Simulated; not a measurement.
ZrO2:

```
Zr O
1.0
     5.42060    0.00000    0.00000
    -1.93807    5.06841    0.00000
    -1.70992   -2.48582    4.88659
Zr O
3 6
Direct
  0.50000 0.00000 0.00000
  0.68254 0.81711 0.49966
  0.31746 0.18289 0.50034
  0.32644 0.82661 0.23045
  0.87397 0.03165 0.28554
  0.46460 0.62533 0.71211
  0.12603 0.96835 0.71446
  0.53540 0.37467 0.28789
  0.67356 0.17339 0.76955
```

The cell comes from a database or a generator and needn't be the stable form of this composition.

Base run:

- Program: an electronic-structure code
- Functional: PBE
- Potentials or basis: built-in PAW
- Cutoff: 420 eV (not typed: the program's choice for these potentials)
- k mesh: 5 × 5 × 5
- Occupations: fermi-dirac, width 0.05 eV
- Spin: no spin polarisation

Its results: band gap on the k mesh 4.10 eV, indirect (least direct gap 4.46 eV); pressure 2.3 GPa; largest force 0.163 eV/Å.

Q: The run is repeated on the same cell with these changes: functional from PBE to revPBE. What comes out?

A: Band gap on the k mesh 4.14 eV, indirect (least direct gap 4.50 eV); pressure 4.7 GPa; largest force 0.297 eV/Å.

revPBE binds less tightly than PBE, so the same cell stands under more pressure.

Caveats: the PAW data sets come from PBE, with cores solved anew for the run's functional, which leaves a small shift of forces and pressure (some runs).

A k mesh can miss the band edges.

Wall time of the runs with 9 atoms in the input: PBE band structure, 7.3 s; revPBE band structure, 9.2 s. They ran on 4 threads of Intel Xeon Platinum 8488C (Sapphire Rapids). Launch command: `dft run input.yaml --threads 4 --pin off --max-ram 11264MiB --backend cpu --events-out ev --progress --plain --runs-dir out`. The times give a sense of scale, and aren't a controlled comparison. The hosts were shared, and the program was a development build.
